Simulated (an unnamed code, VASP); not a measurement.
# CuI (Marshite): VASP beside the unnamed code

```xyz
2
Lattice="0.0000 2.9310 2.9310 2.9310 0.0000 2.9310 2.9310 2.9310 0.0000" Properties=species:S:1:pos:R:3 pbc="T T T"
Cu    1.4655    1.4655    1.4655
I     0.0000    0.0000    0.0000
```

Alike in both runs: functional LDA; k mesh 8 × 8 × 8; occupations gaussian, width 0.02 eV; no spin polarisation.

The unnamed code relaxed the structure, and its values are those at the end. VASP's run is a single point on that final structure, the one shown.

|  | VASP | unnamed code |
| --- | --- | --- |
| version | VASP 6.6.1 | unnamed code |
| potentials or method | VASP PAW LDA potentials, release 64 (Cu, I) | scalar-relativistic, plane waves, PAW |
| plane-wave cutoff (eV) | 520 | 420 |
| valence electrons in the cell | 18 | 36 |

VASP gave:

```
gap on the k mesh at the Fermi level (eV) : 1.29
least direct gap on the mesh (eV)         : 1.29
pressure (GPa)                            : 0.2
```

Which values does the unnamed code return?

gap on the k mesh at the Fermi level (eV): 1.22; least direct gap on the mesh (eV): 1.22; pressure (GPa): 0.0.

The two sets of potentials don't hold the same shells in valence.

Caveats: spin-orbit coupling is left out, which moves the levels of the heavy elements. LDA gaps usually lie below the measured ones, often by a third to a half.
